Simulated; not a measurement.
# TiSb₂: do energies and stresses tell the same story?

Computed with DFT r2SCAN, scalar-relativistic, plane waves, PAW.

Settings: cutoff 500 eV, Γ-centred mesh 8×8×8 on the computed 6-atom cell, Gaussian smearing of 0.10 eV; no spin polarisation.

Relaxed cell: I4/mcm, a = 6.696 Å, b = 6.696 Å, c = 5.805 Å, α = 90.00°, β = 90.00°, γ = 90.00°, 6 atoms in the primitive cell.

Energies at zero smearing and pressures from the stress tensor, at volumes with shape and atoms relaxed:
```
V (Å³/atom) E − E(first) (meV/atom) P (GPa)
     20.385                     0.00     6.62
     21.036                   -19.37     3.04
     21.686                   -25.34    -0.01
     22.337                   -19.94    -2.58
     22.988                    -4.89    -4.76
```

Check P = −dE/dV between neighbouring volumes, and get the bulk modulus from the pressures alone.

With 1 eV/Å³ = 160.2 GPa:
```csv
middle V (Å³/atom),−ΔE/ΔV (GPa),mean P (GPa)
20.711,4.769,4.828
21.361,1.470,1.513
22.012,-1.330,-1.297
22.662,-3.706,-3.673
```

The two differ by 0.06 GPa at most. The mean of two end pressures misses the average over a step by about ΔV² P″/12, up to 0.04 GPa here; with that taken off 0.01 GPa remains. Around V = 21.686 Å³/atom, the two neighbours give B = −V ΔP/ΔV = 21.686 × 5.62 / 1.301 = 93.7 GPa, against B0 = 93.1 GPa from the Birch–Murnaghan fit of the energies.

Wall-clock times with 6 atoms in the input, where recorded: r2SCAN cell relaxation, 1.7 min on one thread of Intel Xeon 6975P-C (Granite Rapids); r2SCAN fixed-volume relaxation (4 runs), 2.9 to 3.2 min each on one thread of Arm Neoverse V2; r2SCAN single point, 3.5 min on one thread of Arm Neoverse V2. The times give a sense of scale, and aren't a controlled comparison. The hosts were shared, and the program was a development build.
